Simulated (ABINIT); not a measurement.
Write the native input for ABINIT 10.8.3 (patched build) that does the following.

```yaml
Task: single point
Functional: PBE
Potentials_or_basis: JTH PAW PBE v2.0
Cutoff: 517 eV
k_mesh: 10 × 10 × 4
Occupations: fermi-dirac, width 0.05 eV
Spin: no spin polarisation
Fine-grid_cutoff: 1034.03 eV
```

The structure of YBC lies in POSCAR:

```
YBC
1.0
    3.0254662536      0.0000000000      0.0000000000
   -1.5127331268      2.6201306339      0.0000000000
    0.0000000000      0.0000000000      8.1015190000
Y C B
2 2 2
Direct
    0.0000000000      0.0000000000      0.5000000000  Y
    0.0000000000      0.0000000000      0.0000000000  Y
    0.3333333333      0.6666666667      0.2500000000  C
    0.6666666667      0.3333333333      0.7500000000  C
    0.3333333333      0.6666666667      0.7500000000  B
    0.6666666667      0.3333333333      0.2500000000  B
```

The cell comes from a database or a generator and needn't be the stable form of this composition.

These files were run (other wordings do the same):

run.abi

```
# Pseudopotentials
pp_dirpath "./"
pseudos "Y.GGA_PBE-JTH.xml, C.GGA_PBE-JTH.xml, B.GGA_PBE-JTH.xml"

# Structure
structure "poscar:POSCAR"
natom 6

# Plane-wave basis
ecut 19.0
pawecutdg 38.0
pawxcdev 0

# k points
kptopt 1
ngkpt 10 10 4
nshiftk 1
shiftk 0.0 0.0 0.0

# Exchange and correlation
ixc 11

# Bands and occupations
nband 22
occopt 3
tsmear 0.05 eV

# SCF cycle
nstep 100
tolvrs 1.0e-9

# Output
iomode 3
prtwf 0
prtden 0
prteig 0
prtebands 0
```

Potentials or basis: JTH PAW PBE v2.0.

The run is started by

```bash
$ abinit run.abi > log 2>&1
```

Results of the run:

```
Pressure                                              : -1.5 GPa
Band gap on the k mesh                                : none (metal or under the smearing width)
Valence electrons inside the program's atomic spheres : Y 8.30; C 2.37; B 1.78
```

Wall time 58 s on 1 thread of Arm Neoverse V1, on a shared host, peak memory 0.16 GiB.
